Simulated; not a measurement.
Structures of Cr$_{3}$Os: which is lowest?

Plane-wave DFT with scalar-relativistic PAW potentials, cutoff 420 eV, Γ-centred meshes chosen by cell and gap, Gaussian smearing with energies taken to zero width. Every cell was relaxed (cell and atoms) in a run of its own, within the symmetry of its start. Functional: PBE.

Relaxed structures (starts from databases or built by putting these elements on another compound's sites):
A. Pm-3n, 8 atoms in the computed cell, a = 4.642 Å; sites (symmetry × multiplicity) Cr -4m.2 × 6, Os m-3. × 2; start: database
B. Pm-3m, 4 atoms in the computed cell, a = 3.686 Å; sites (symmetry × multiplicity) Cr 4/mm.m × 3, Os m-3m × 1; start: built

**Question.** Rank them by energy. Could pressure change the order?

**Answer.**
| structure | group | E − E(lowest) (meV/atom) | V (Å³/atom) | gap on mesh (eV) |
| --- | --- | --- | --- | --- |
| A | Pm-3n | 0.0 | 12.51 | 0.00 |
| B | Pm-3m | 187 | 12.52 | 0.00 |

A is lowest, 187 meV/atom under B. The two lowest differ in volume by under 3 %, too little for a first-order estimate of what pressure does to that pair (other pairs aren't weighed here); with rigid cells even 3 % in favour of the higher one would need about 80 GPa. Other structures may lie lower than all of these, and vibrations aren't counted.

Spin-orbit coupling is left out, which matters for the bands of heavy elements. Spin polarisation was left out, and a magnetic state may lie lower.

Run times: of two timed runs behind this (PBE cell relaxation; inputs of 4 to 8 atoms), the shorter needed 35 s of wall time and the longer 80 s, on one thread of Arm Neoverse V1 or Intel Xeon Platinum 8259CL (Skylake/Cascade Lake). Launch command: `dft run input.yaml --threads 1 --pin off --max-ram 2560MiB --backend cpu --events-out ev --progress --plain --runs-dir out`. The hosts were shared, and the program was a development build.
